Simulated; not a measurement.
Strain response of HfRu

All numbers below come from an electronic-structure code, DFT r2SCAN, scalar-relativistic, plane waves, PAW. Run with 500 eV cutoff, 16×16×16 k-mesh, Gaussian smearing of 0.10 eV, no spin polarisation.

The relaxed crystal:

```
Hf Ru
1.0
     3.23084    0.00000    0.00000
     0.00000    3.23084    0.00000
     0.00000    0.00000    3.23084
Hf Ru
1 1
Cartesian
  0.0000 0.0000 0.0000
  1.6154 1.6154 1.6154
```

Deformation: uniaxial strain along c, with the lengths of a and b and the atoms relaxed and the angles held, all within the symmetry that the strain leaves. Energies are extrapolated to zero smearing. On this cell's mesh the reference holds a stress of up to 0.14 GPa.

Spin–orbit coupling is left out, which can shift energies with elements as heavy as these.

```csv
strain (%),ΔE (meV/atom),a (Å),b (Å),c (Å)
-3.0,18.0,3.251,3.251,3.134
-2.0,7.8,3.244,3.244,3.166
-1.0,1.8,3.237,3.237,3.199
+0.0,0.0,3.231,3.231,3.231
+1.0,2.0,3.223,3.223,3.263
+2.0,7.6,3.217,3.217,3.295
+3.0,16.5,3.210,3.210,3.328
```

What stiffness (1/V) d²E/dε² at zero strain does a cubic fit over all points give?

A cubic fit gives (1/V) d²E/dε² = 365 GPa at zero strain (Young's modulus along this axis, angles held).

How does the free axis a answer a small strain?

Between the innermost points its strain is -0.21 times the applied one.

Cost: 7 runs of about 16 core-minutes in all, on Arm Neoverse V2 (shared hosts).